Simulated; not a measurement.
**ZnGaAsSe: the cell at several levels of theory**

Cell and atoms of ZnGaAsSe, database structure are relaxed in turn with PBE, r2SCAN and PBEsol.

Program: an electronic-structure code. PAW datasets, plane waves, zero pressure. Calculated at 0 K for a non-magnetic cell.

**1. Starting point**

It is trigonal, R3m (No. 160); conventional cell a = 4.058 Å, c = 19.922 Å, 23.67 Å³ an atom. Around Zn lie 1 As at 2.46 Å and 3 Se at 2.50 Å; around Ga lie 3 As at 2.47 Å and 1 Se at 2.51 Å; around As lie 1 Zn at 2.46 Å and 3 Ga at 2.47 Å; around Se lie 3 Zn at 2.50 Å and 1 Ga at 2.51 Å.

The structure in full:

```
CELL_PARAMETERS angstrom
2.02878 1.17132 6.64064
-2.02878 1.17132 6.64064
0.00000 -2.34264 6.64064
ATOMIC_POSITIONS crystal
Zn 0.00187 0.00187 0.00187
Ga 0.49840 0.49840 0.49840
As 0.12546 0.12546 0.12546
Se 0.62427 0.62427 0.62427
```

**2. PBE: cell and atoms**

The input, input.yaml:

```yaml
crystal:
  lattice:
    - [2.0287835702, 1.1713187404, 6.6406380863]
    - [-2.0287835702, 1.1713187404, 6.6406380863]
    - [0.0, -2.3426374808, 6.6406380863]
  atoms:
    - { symbol: Zn, position: [0.001873, 0.001873, 0.001873] }
    - { symbol: Ga, position: [0.498398, 0.498398, 0.498398] }
    - { symbol: As, position: [0.125456, 0.125456, 0.125456] }
    - { symbol: Se, position: [0.624274, 0.624274, 0.624274] }
kpoints:
  mp_grid: { grid: [6, 6, 6] }
hamiltonian:
  xc: pbe
scf:
  occupations: { method: fermi_dirac, width: 0.02 }
relax:
  f_tol: 0.005
  cell: {}
output:
  write_density: true
  write_potential: true
  elf: true
  volumetric_format: npy
```

Launch:

```
> dft run input.yaml --threads 2 --pin off --max-ram 2211MiB --backend cpu --events-out ev --progress --plain --runs-dir out
```

Standard output:

```text
Warning: RAYON_NUM_THREADS=2 ignored (pool sized by the plan → 2); use --threads N
basis.fft_grid_basis auto: the FFT boxes are laid along the combinations [[1, -1, 0], [0, 1, 0], [0, -1, 1]] of the cell's own vectors, 4.058, 7.042 and 4.058 Å long. The dense box has 30×48×30 points. Along the cell's own vectors, as sized, it would have 48×48×48, 2.56 times as many. Of the 6 symmetry operations that the crystal satisfies within crystal.symmetry.tolerance (time reversal apart; of a slab, those that keep its plane) the dense box along the cell's own vectors carries 6, and the one as laid loses 4 of those. basis.fft_grid_basis: typed keeps the cell's own vectors: state it where this run's energies or levels are differenced outside the engine with another run's, or held beside a run that keeps those vectors. Those combinations have planes normal to reciprocal vector 3, as the cell's own vectors have. Each planar average written beside output.write_density, output.write_potential has a row for each plane of the box: 30. The volumetric files lie along those combinations, not along the cell's own vectors: a cube or XSF file states them, and fields.json those of NumPy files.
Engine: dft, x86_64-unknown-linux-gnu
Pseudopotentials: kind: paw
Pseudopotential: Zn, paw, valence charge 12, recommended cutoff 420 eV (normal), Zn.paw
Pseudopotential: Ga, paw, valence charge 13, recommended cutoff 420 eV (normal), Ga.paw
Pseudopotential: As, paw, valence charge 15, recommended cutoff 420 eV (normal), As.paw
Pseudopotential: Se, paw, valence charge 16, recommended cutoff 420 eV (normal), Se.paw
Functional definition: PBE
  parameter kappa = 0.804
  parameter beta = 0.06672455060314922
  exchange = pbe_x(kappa = kappa, mu = beta*pi^2/3)
  correlation = pbe_c(beta = beta)
Crystal: 4 atoms, lattice volume = 94.683 Å³
Basis set: ecut = 420 eV, 1853 PW (Γ), FFT grids on a1−a2, a2, −a2+a3, exchange–correlation on 60×96×60 points (8 copies of the dense FFT grid, shifted against one another)
Bands: 34, of which v1, the nominal top of the filled ones, is band 28 counted from 1 (27 counted from 0)
Symmetry: 6 space group operations
Space group: R3m (ITA 160), of the structure as read, at distance tolerance 4.6e-5 Å
k-points: 32 of 216 (time reversal used)
Non-local potential: Zn, projectors of the file, l = 0: 2, l = 1: 2, l = 2: 3, l = 3: 1
Non-local potential: Ga, projectors of the file, l = 0: 2, l = 1: 2, l = 2: 3, l = 3: 1
Non-local potential: As, projectors of the file, l = 0: 2, l = 1: 2, l = 2: 3, l = 3: 1
Non-local potential: Se, projectors of the file, l = 0: 2, l = 1: 2, l = 2: 3, l = 3: 1
PAW form: soft (Blöchl's): semilocal exchange-correlation on the pseudo side does not see the compensation charge
PAW one-centre angular grid: Zn, 590 points (default); XC on 64 Gauss nodes
PAW one-centre angular grid: Ga, 590 points (default); XC on 64 Gauss nodes
PAW one-centre angular grid: As, 590 points (default); XC on 64 Gauss nodes
PAW one-centre angular grid: Se, 590 points (default); XC on 64 Gauss nodes
Initial density: superposition of atomic densities (neutral atoms: chi_scale 0, normalization atom), corrected by the library's trained network
Initial wavefunctions: pseudopotential atomic-orbital guess
Functional: x = pbe(κ = 0.804, μ = 0.2195149727645171), c = pbe(β = 0.06672455060314922)
SCF iter   1: F=—  HF=-17429.302257 eV  |F-HF|=—  |Δ(HF+E_count)|=         —  Δρ=1.36e-3  dr2=4.58e-3  ethr=1.77e-3  ⟨swp⟩=6.1  Hψ=4519  notcnv=0
preconditioner: auto → Resta (q_TF=auto, 2.500 Å⁻¹)  ε∞=4.2  [insulator: Δε(μ)=0.534 eV  Ē_g=12.707 eV  σ=0.020 eV  W_gap=1.00  n_scr=28 (ndim 8)  ℏωp=22.9 eV  f_vac=0.114  D(μ)=0.00/eV (n_scr^D=0)  ε∞_Penn≈4.2]
SCF iter   2: F=—  HF=-17429.300661 eV  |F-HF|=—  |Δ(HF+E_count)|=   1.60e-3  Δρ=7.23e-4  dr2=7.63e-4  ethr=8.19e-6  ⟨swp⟩=2.0  Hψ=2067  notcnv=0  defer=45
SCF iter   3: F=—  HF=-17429.300513 eV  |F-HF|=—  |Δ(HF+E_count)|=   1.48e-4  Δρ=3.48e-4  dr2=1.82e-4  ethr=1.36e-6  ⟨swp⟩=2.0  Hψ=1625  notcnv=0  defer=45
SCF iter   4: F=—  HF=-17429.300493 eV  |F-HF|=—  |Δ(HF+E_count)|=   2.02e-5  Δρ=1.56e-4  dr2=3.48e-5  ethr=3.25e-7  ⟨swp⟩=2.0  Hψ=1619  notcnv=0  defer=45
SCF iter   5: F=—  HF=-17429.300521 eV  |F-HF|=—  |Δ(HF+E_count)|=   2.84e-5  Δρ=1.05e-4  dr2=8.04e-6  ethr=6.22e-8  ⟨swp⟩=2.0  Hψ=1722  notcnv=0  defer=45
SCF iter   6: F=—  HF=-17429.300519 eV  |F-HF|=—  |Δ(HF+E_count)|=   2.43e-6  Δρ=4.92e-5  dr2=1.89e-6  ethr=1.43e-8  ⟨swp⟩=2.0  Hψ=1616  notcnv=0  defer=45
SCF iter   7: F=-17429.300519 eV  HF=-17429.300519 eV  |F-HF|=1.79e-7  |Δ(HF+E_count)|=   6.68e-7  Δρ=1.02e-5  dr2=8.83e-8  ethr=1.79e-10  ⟨swp⟩=6.2  Hψ=7449  notcnv=0
SCF 1 converged in 7 iterations: F = -17429.300519 eV  dr2 = 8.83e-8
relax step   1: F+E_penalty+E_count = -17429.30051937 eV  Δ(F+E_penalty+E_count) = +0.000e0 eV  max|allowed force component| = 3.437e-2 eV/Å  Δτ_max = 0.0000 Å  P = +0.027 GPa  Ω = 94.683 Å³  (7 SCF iters, dr2 threshold 1.00e-7 eV, accepted)
Crystal: 4 atoms, lattice volume = 94.722 Å³
Initial density: handed on by an earlier stage of this run
Initial wavefunctions: those handed on with the density
iter 1 solved again at ethr=1.61e-7 eV; its pass at ethr=3.10e-3 eV (dr2=9.04e-5 eV) is discarded
SCF iter   1: F=—  HF=-17429.300666 eV  |F-HF|=—  |Δ(HF+E_count)|=         —  Δρ=3.17e-4  dr2=9.61e-5  ethr=1.61e-7  ⟨swp⟩=2.0  Hψ=5046  notcnv=0
preconditioner: auto → Resta (q_TF=auto, 2.499 Å⁻¹)  ε∞=4.2  [insulator: Δε(μ)=0.536 eV  Ē_g=12.703 eV  σ=0.020 eV  W_gap=1.00  n_scr=28 (ndim 8)  ℏωp=22.9 eV  f_vac=0.110  D(μ)=0.00/eV (n_scr^D=0)  ε∞_Penn≈4.2]
SCF iter   2: F=—  HF=-17429.300647 eV  |F-HF|=—  |Δ(HF+E_count)|=   1.84e-5  Δρ=1.46e-4  dr2=1.66e-5  ethr=1.61e-7  ⟨swp⟩=2.0  Hψ=1251  notcnv=0
SCF iter   3: F=—  HF=-17429.300642 eV  |F-HF|=—  |Δ(HF+E_count)|=   5.27e-6  Δρ=4.70e-5  dr2=2.02e-6  ethr=2.96e-8  ⟨swp⟩=2.0  Hψ=1488  notcnv=0
SCF iter   4: F=—  HF=-17429.300642 eV  |F-HF|=—  |Δ(HF+E_count)|=   2.64e-7  Δρ=2.66e-5  dr2=7.07e-7  ethr=3.61e-9  ⟨swp⟩=2.0  Hψ=1664  notcnv=0
SCF iter   5: F=—  HF=-17429.300642 eV  |F-HF|=—  |Δ(HF+E_count)|=   1.71e-7  Δρ=9.29e-6  dr2=1.21e-7  ethr=1.26e-9  ⟨swp⟩=2.0  Hψ=1409  notcnv=0
SCF iter   6: F=-17429.300642 eV  HF=-17429.300642 eV  |F-HF|=1.94e-8  |Δ(HF+E_count)|=   3.05e-9  Δρ=4.61e-6  dr2=1.89e-8  ethr=1.32e-10  ⟨swp⟩=8.0  Hψ=6732  notcnv=0
SCF 2 converged in 6 iterations: F = -17429.300642 eV  dr2 = 1.89e-8
relax step   2: F+E_penalty+E_count = -17429.30064158 eV  Δ(F+E_penalty+E_count) = -1.222e-4 eV  max|allowed force component| = 7.776e-3 eV/Å  Δτ_max = 0.0040 Å  P = +0.006 GPa  Ω = 94.722 Å³  energy of the carried Pulay correction = -1.001e-5 eV  (6 SCF iters, dr2 threshold 7.38e-8 eV, accepted)
Crystal: 4 atoms, lattice volume = 94.733 Å³
iter 1 solved again at ethr=5.08e-9 eV; its pass at ethr=3.10e-3 eV (dr2=2.84e-6 eV) is discarded
SCF iter   1: F=—  HF=-17429.300641 eV  |F-HF|=—  |Δ(HF+E_count)|=         —  Δρ=5.66e-5  dr2=3.05e-6  ethr=5.08e-9  ⟨swp⟩=2.0  Hψ=4924  notcnv=0
preconditioner: auto → Resta (q_TF=auto, 2.499 Å⁻¹)  ε∞=4.2  [insulator: Δε(μ)=0.536 eV  Ē_g=12.702 eV  σ=0.020 eV  W_gap=1.00  n_scr=28 (ndim 8)  ℏωp=22.9 eV  f_vac=0.110  D(μ)=0.00/eV (n_scr^D=0)  ε∞_Penn≈4.2]
SCF iter   2: F=—  HF=-17429.300646 eV  |F-HF|=—  |Δ(HF+E_count)|=   4.85e-6  Δρ=2.66e-5  dr2=6.22e-7  ethr=5.08e-9  ⟨swp⟩=2.0  Hψ=1393  notcnv=0
SCF iter   3: F=—  HF=-17429.300646 eV  |F-HF|=—  |Δ(HF+E_count)|=   1.45e-7  Δρ=7.39e-6  dr2=7.21e-8  ethr=1.11e-9  ⟨swp⟩=2.0  Hψ=1664  notcnv=0
SCF iter   4: F=—  HF=-17429.300646 eV  |F-HF|=—  |Δ(HF+E_count)|=   1.58e-8  Δρ=3.91e-6  dr2=2.09e-8  ethr=1.29e-10  ⟨swp⟩=2.0  Hψ=1664  notcnv=0
SCF iter   5: F=-17429.300646 eV  HF=-17429.300646 eV  |F-HF|=1.61e-9  |Δ(HF+E_count)|=   3.38e-9  Δρ=1.46e-6  dr2=3.31e-9  ethr=6.75e-12  ⟨swp⟩=5.0  Hψ=6297  notcnv=0
SCF 3 converged in 5 iterations: F = -17429.300646 eV  dr2 = 3.31e-9
relax step   3: F+E_penalty+E_count = -17429.30064570 eV  Δ(F+E_penalty+E_count) = -4.119e-6 eV  max|allowed force component| = 2.996e-3 eV/Å  Δτ_max = 0.0006 Å  P = -0.000 GPa  Ω = 94.733 Å³  energy of the carried Pulay correction = -1.273e-5 eV  (5 SCF iters, dr2 threshold 3.78e-9 eV, accepted)
Initial wavefunctions: pseudopotential atomic-orbital guess (no wavefunctions were taken with the density)
iter 1 solved again at ethr=1.78e-7 eV; its pass at ethr=3.10e-3 eV (dr2=9.97e-5 eV) is discarded
SCF iter   1: F=—  HF=-17429.300484 eV  |F-HF|=—  |Δ(HF+E_count)|=         —  Δρ=7.94e-5  dr2=1.26e-7  ethr=1.78e-7  ⟨swp⟩=2.9  Hψ=7076  notcnv=0
SCF iter   2: F=—  HF=-17429.300618 eV  |F-HF|=—  |Δ(HF+E_count)|=   1.34e-4  Δρ=4.01e-5  dr2=3.36e-8  ethr=2.25e-10  ⟨swp⟩=2.0  Hψ=1692  notcnv=0
SCF iter   3: F=—  HF=-17429.300662 eV  |F-HF|=—  |Δ(HF+E_count)|=   4.36e-5  Δρ=2.78e-6  dr2=3.58e-9  ethr=6.01e-11  ⟨swp⟩=2.0  Hψ=1430  notcnv=0
SCF iter   4: F=—  HF=-17429.300662 eV  |F-HF|=—  |Δ(HF+E_count)|=   6.21e-8  Δρ=4.04e-7  dr2=2.16e-10  ethr=6.40e-12  ⟨swp⟩=2.0  Hψ=1833  notcnv=0
SCF iter   5: F=—  HF=-17429.300662 eV  |F-HF|=—  |Δ(HF+E_count)|=  1.09e-11  Δρ=2.01e-7  dr2=8.32e-11  ethr=1.00e-12  ⟨swp⟩=5.8  Hψ=5022  notcnv=0
SCF iter   6: F=-17429.300662 eV  HF=-17429.300662 eV  |F-HF|=5.46e-11  |Δ(HF+E_count)|=  5.09e-11  Δρ=1.02e-7  dr2=1.75e-11  ethr=1.00e-12  ⟨swp⟩=5.0  Hψ=4750  notcnv=0
SCF 4 converged in 6 iterations: F = -17429.300662 eV  dr2 = 1.75e-11
relax step   4: F+E_penalty+E_count = -17429.30066159 eV  Δ(F+E_penalty+E_count) = -1.589e-5 eV  max|allowed force component| = 3.005e-3 eV/Å  Δτ_max = 0.0000 Å  P = -0.000 GPa  Ω = 94.733 Å³  stress off target by 7.44e-3 GPa  SCF on the basis re-selected at this cell (its energy is not comparable with the rows above)  (6 SCF iters)
basis re-selected at this cell: Δ(F+E_penalty+E_count) = -1.589e-5 eV, ΔP = -0.000 GPa vs the last step (what re-selecting the basis moved, of the pressure what is left beyond the Pulay correction that the steps carried, after the strain that the cell walked since its last selection, with what the two solves' SCF thresholds leave and, on support functions, any second-order correction that the steps lacked; it is no measure of the basis error at this ecutwfc). This SCF's stress stands 7.44e-3 GPa from its target on what of the cell is left free (relax.cell.stress_tol is 5.00e-2 GPa) and its largest allowed force component is 3.01e-3 eV/Å (relax.f_tol is 5.00e-3 eV/Å): within both
SCF converged after 6 iterations
Free energy (F): -17429.300662 eV
Harris-Foulkes:  -17429.300662 eV  (|F-HF|=5.46e-11)
Internal energy: -17429.300662 eV  (E = F + TS)
E sigma→0 (E₀):  -17429.300662 eV
Entropy (-TS):   -0.000000 eV (-0.000 meV/atom)
Fermi energy:    7.284666 eV
--- Per-component energies (eV) ---
  E_band       = -721.016821
  E_kinetic    = 467.433013
  E_local      = -8434.379260  (includes V_loc(G=0)·N_el)
  E_nonlocal   = -227.343673
  E_hartree    = 4058.999260
  E_xc         = -388.830950
  E_vxc        = -286.235553  (∫ρ·V_xc dr)
  E_paw        = -7564.014497  (= ΣΔE_a)
  E_vpaw       = -358.488934  (= ΣTr[D̂ρ^β])
  E_aug_tail   = -0.001045  (compensation charges beyond the density's cutoff)
  E_ewald      = -5341.163511
  E_smearing   = -0.000000  (= −TS)
  E_closure    = 0.000000  (closes the sum)
  Σ components = -17429.300662   (vs F -17429.300662, Δ=0.00e0)
--- Forces (eV/Å), atoms counted from 1 ---
  atom   1  Zn     0.00000000    -0.00000000     0.00076451
  atom   2  Ga     0.00000000    -0.00000000     0.00300514
  atom   3  As    -0.00000000     0.00000000    -0.00220857
  atom   4  Se    -0.00000000     0.00000000    -0.00156144
  max |Σ_I F_I| component: 3.63e-7 eV/Å
--- Stress (GPa, compression-positive) ---
        0.003267       0.000000       0.000000
        0.000000       0.003267      -0.000000
        0.000000      -0.000000      -0.007440
  P = ⅓ Tr σ = -0.0003 GPa (-0.003 kbar)
--- Band table (eV; the first three rows and the last of 32) ---
  k-point 0: bands = ["-40.3547", "-40.3428", "-40.3428", "-40.3145", "-40.3145", "-27.7243", "-27.7243", "-27.6949", "-27.6949", "-27.6936", "-7.6145", "-7.5036", "-7.5036", "-7.4549", "-7.4549", "-6.2778", "-4.1824", "0.2180", "0.2180", "0.4043", "0.4838", "0.4838", "1.2040", "5.8246", "5.8246", "6.8672", "7.0090", "7.0090", "7.5450", "8.5848", "11.4154", "11.4154", "11.5490", "12.7002"]
  k-point 1: bands = ["-40.3547", "-40.3428", "-40.3428", "-40.3145", "-40.3144", "-27.7243", "-27.7240", "-27.6950", "-27.6949", "-27.6934", "-7.6069", "-7.5177", "-7.4996", "-7.4572", "-7.4521", "-6.1378", "-3.9860", "0.2303", "0.2452", "0.4054", "0.4779", "0.4846", "1.3748", "4.5575", "4.9040", "5.5699", "6.4993", "6.4999", "9.1767", "9.7526", "11.1403", "12.1259", "12.2562", "12.3356"]
  k-point 2: bands = ["-40.3546", "-40.3428", "-40.3428", "-40.3145", "-40.3143", "-27.7244", "-27.7234", "-27.6952", "-27.6949", "-27.6931", "-7.5937", "-7.5421", "-7.4940", "-7.4622", "-7.4440", "-5.8351", "-3.4926", "0.2585", "0.2939", "0.4257", "0.4822", "0.4961", "1.4131", "3.0225", "3.4990", "5.1563", "5.5302", "5.7355", "9.5172", "10.2940", "11.0520", "12.6823", "13.3329", "13.5596"]
  k-point 31: bands = ["-40.3547", "-40.3428", "-40.3428", "-40.3145", "-40.3145", "-27.7243", "-27.7243", "-27.6949", "-27.6949", "-27.6936", "-7.6159", "-7.5036", "-7.5036", "-7.4549", "-7.4549", "-6.1813", "-4.4233", "0.1773", "0.2164", "0.2164", "0.4840", "0.4840", "3.2019", "3.5836", "5.9905", "5.9905", "6.7241", "6.7241", "8.4259", "9.3840", "11.7727", "11.7727", "12.7373", "13.0333"]
--- Relaxed structure (3 steps of the walk, 3 accepted, 1 SCFs on fresh bases) ---
  F+E_penalty+E_count = -17429.30066159 eV   max|allowed force component| = 3.005e-3 eV/Å   (the final SCF, on the basis selected at the relaxed cell)
  cell:  # Å, volume = 94.7331 Å³
    - [2.0281314638058436, 1.1709422465802535, 6.6484249528048105]
    - [-2.0281314638058436, 1.1709422465802535, 6.6484249528048105]
    - [6.739670128807012e-34, -2.341884493160507, 6.6484249528048105]
  atoms:
    - { symbol: Zn, position: [0.002105759616013042, 0.002105759616013042, 0.002105759616013042] }
    - { symbol: Ga, position: [0.4983622000438047, 0.4983622000438047, 0.4983622000438047] }
    - { symbol: As, position: [0.12542645646227848, 0.12542645646227848, 0.12542645646227848] }
    - { symbol: Se, position: [0.6241065838779039, 0.6241065838779039, 0.6241065838779039] }
```

Wall time 18 s (2 threads of Intel Xeon Platinum 8488C (Sapphire Rapids), shared host); peak memory 0.51 GiB.

The steps:

```
step  energy change (meV/atom)  largest force (eV/Å)  pressure (GPa)  volume (Å³/atom)
   1                       0.0                0.0344            0.03            23.671
   2                       0.0                0.0078            0.01            23.681
   3                       0.0                0.0030            0.00            23.683
   4                       0.0                0.0030            0.00            23.683
```

The table lists every geometry solved, with passes on a fresh basis, whose energies don't compare exactly with the rows above.

```
                       before   after   change
                a (Å)   4.058   4.056  -0.03 %
                c (Å)  19.922  19.945  +0.12 %
     volume (Å³/atom)  23.671  23.683  +0.05 %
shortest distance (Å)   2.462   2.460  -0.10 %
          space group     R3m     R3m     same
```

Axes a, b and c in the maps are those of this run's conventional cell (a, b, c = 4.056, 4.056, 19.945 Å).

Density in a lattice plane of the grid's cell (edges 4.06 and 19.95 Å, at 0.000 of the third edge), which holds Zn and Ga and As and Se.

Ten even steps from ' ' (0.01 e/Å³) to '@' (46.62 e/Å³):
```
            
            
            
            
            
            
..          
..          
            
@@          
            
            
            
            
            
            
..          
..          
            
@@          
```
Columns run along the first of these edges and rows up along the second, over one cell in 6 and 20 even steps from the bottom left corner. Atoms in the plane (fractional): Zn at (0.00, 0.00), Ga at (0.00, 0.50), As at (0.00, 0.13), Se at (0.00, 0.62).

ELF in the same plane.

Ten even steps from ' ' (0.00) to '@' (0.79):
```
::::##%%##::
    ..--..  
  ..==++==..
  ..##@@##..
    ==**==  
==::..::..::
##@@++..++@@
**@@**  **@@
====..  ..==
==::******::
----##**##--
    ::--::  
    ::::::  
  ..##@@##..
    ==**==  
==--::::::--
==%%##--##%%
++##++..++##
----..  ..--
  ..--**--..
```
Columns run along the first of these edges and rows up along the second, over one cell in 6 and 20 even steps from the bottom left corner. Atoms in the plane (fractional): Zn at (0.00, 0.00), Ga at (0.00, 0.50), As at (0.00, 0.13), Se at (0.00, 0.62).

Both are smooth fields of the valence electrons: close to the nuclei they are not physical.

Maxima of ELF outside the ion cores: 0.83 on the Se–Zn line, 0.9 Å from Se; 0.82 on the Se–Ga line, 0.9 Å from Se; 0.78 on the As–Ga line, 1.1 Å from As.

[end of part 1 of 3]
